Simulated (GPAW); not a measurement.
A run of GPAW 26.7.0 is set up as follows.

run.py

```python
import numpy as np
from ase.dft.bandgap import bandgap
from ase.io import read, write
from gpaw import GPAW, PW
from gpaw.spinorbit import soc_eigenstates

atoms = read('Mn3GaC.cif')
atoms.set_initial_magnetic_moments([0.0, 4.0, 4.0, 4.0, 0.0])

calc = GPAW(mode=PW(800),
            xc={'name': 'C09-vdW', 'backend': 'libvdwxc'},
            kpts={'size': (5, 5, 5), 'gamma': True},
            occupations={'name': 'fermi-dirac', 'width': 0.05},
            nbands=46,
            convergence={'density': 1e-05, 'energy': 1e-05},
            maxiter=150,
            txt='gpaw.txt')
atoms.calc = calc
energy = atoms.get_potential_energy()
forces = atoms.get_forces()
calc.write('gs.gpw')
write('result.traj', atoms)
print(f'Energy: {energy:.6f} eV')
print('Forces (eV/A):')
print(forces.round(4))
print('Moments:', calc.get_magnetic_moments().round(3))
print('Fermi level:', round(calc.get_fermi_level(), 4), 'eV')
print(f'Gap: {bandgap(calc)[0]:.4f} eV, direct: {bandgap(calc, direct=True)[0]:.4f} eV')

path = atoms.cell.bandpath('GXMGRX,MR', npoints=100, eps=1e-4)
bs_calc = calc.fixed_density(kpts=path, symmetry='off', nbands=64,
                             convergence={'bands': 'CBM+6.0', 'eigenstates': 1e-6}, txt='bands.txt')
bs = bs_calc.band_structure()
bs.write('bs.json')
print(f'Gap on the path: {bandgap(bs_calc)[0]:.4f} eV')

soc = soc_eigenstates(bs_calc, theta=0, phi=0)
np.savetxt('soc_bands.dat', soc.eigenvalues(), fmt='%.4f')
mesh = soc_eigenstates('gs.gpw', theta=0, phi=0)
np.savetxt('soc_mesh.dat', mesh.eigenvalues(), fmt='%.4f')
print('Fermi level with spin-orbit coupling:', round(mesh.fermi_level, 4), 'eV')
```

File Mn3GaC.cif:

```cif
data_Mn3GaC
_cell_length_a 3.89600000
_cell_length_b 3.89600000
_cell_length_c 3.89600000
_cell_angle_alpha 90.00000000
_cell_angle_beta 90.00000000
_cell_angle_gamma 90.00000000
_space_group_name_H-M_alt 'P1'
_space_group_name_Hall 'P 1'
_space_group_IT_number 1
loop_
_space_group_symop_operation_xyz
'x,y,z'
loop_
_atom_site_label
_atom_site_type_symbol
_atom_site_symmetry_multiplicity
_atom_site_Wyckoff_symbol
_atom_site_fract_x
_atom_site_fract_y
_atom_site_fract_z
_atom_site_occupancy
Ga1 Ga 1 a 0.0000000000 0.0000000000 0.0000000000 1
Mn1 Mn 1 a 0.5000000000 0.5000000000 0.0000000000 1
Mn2 Mn 1 a 0.5000000000 0.0000000000 0.5000000000 1
Mn3 Mn 1 a 0.0000000000 0.5000000000 0.5000000000 1
C1 C 1 a 0.5000000000 0.5000000000 0.5000000000 1
```

Potentials or basis: GPAW PAW data sets (gpaw-data 1.2.1), pw.

Launch:

```sh
$ OMP_NUM_THREADS=1 python run.py
```

Q: Predict the net moment.

A: 4.86 μB per cell.

Q: Estimate the site moments.

A: Ga -0.09; Mn +1.66; C -0.08 μB.

Levels at the corners of the path, in eV from the Fermi level:
```csv
point,band 48,band 49,band 50,band 51,band 52,band 53,band 54,band 55,band 56,band 57
Γ,-0.81,-0.81,0.19,0.32,0.34,0.35,0.74,0.76,0.78,0.80
X,-0.89,-0.78,-0.51,-0.04,0.34,0.43,0.55,0.55,0.66,1.08
M,-0.72,-0.69,-0.69,-0.46,-0.37,-0.31,0.34,0.52,0.69,0.74
Γ,-0.81,-0.81,0.19,0.32,0.34,0.35,0.74,0.76,0.78,0.80
R,-0.79,-0.59,-0.56,-0.54,-0.39,-0.38,-0.36,0.15,0.16,0.17
X,-0.89,-0.78,-0.51,-0.04,0.34,0.43,0.55,0.55,0.66,1.08
M,-0.72,-0.69,-0.69,-0.46,-0.37,-0.31,0.34,0.52,0.69,0.74
R,-0.79,-0.59,-0.56,-0.54,-0.39,-0.38,-0.36,0.15,0.16,0.17
```

Caveat: spin-orbit coupling was added after a scalar SCF, so levels and gaps hold it while energy, forces, pressure and moments don't; this program's spin-orbit splittings come out too wide for heavy elements; the PAW data sets were made with another functional, which shifts forces and pressure a little.

Timing: the C09-vdW band structure behind this (5 atoms in its input) took 7.4 min of wall time on one thread of Arm Neoverse V1. The host was shared with other jobs, which can slow a run.
